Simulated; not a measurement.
Runs of the program on C. It takes space group R-3m (No. 166, trigonal). Conventional cell: a = 2.466 Å, b = 2.466 Å, c = 24.848 Å, α = 90.00°, β = 90.00°, γ = 120.00°. C (site symmetry 3m) has 3 C at 1.42 Å as nearest neighbours. C (site symmetry 3m) is surrounded by 3 C at 1.42 Å. This isn't the form of C at room conditions, which is graphite.

```tsv
level	gap on the mesh (eV)	pressure (GPa)	relaxed volume (Å³/atom)
PBE	0.07	0.0	11.24
PBE+D4	0.28	0.0	8.93
PBE+D3(BJ)-ATM	0.25	0.0	(a)
PBE+D3(BJ)	0.27	0.0	(b)
```

Alike in all rows: task relaxation of cell and atoms; potentials or basis built-in PAW; no spin polarisation; cell relaxed; k mesh 12 × 12 × 12; cutoff (eV) 420; smearing fermi-dirac 0.05 eV.

Q: Fill in the values left out.

A: (a) 9.15; (b) 9.07.

Caveats: the plane-wave basis is chosen anew once the cell has moved, so the energies of steps on either side of that aren't comparable; the volume moved by over 15 % (some runs).

A k mesh can miss the band edges.

Run times: 4 timed runs behind this (inputs of 4 atoms) took 21 to 28 s of wall time each, on 2 threads of Intel Xeon 6975P-C (Granite Rapids). The hosts were shared, so the times are rough. The program was a development build.
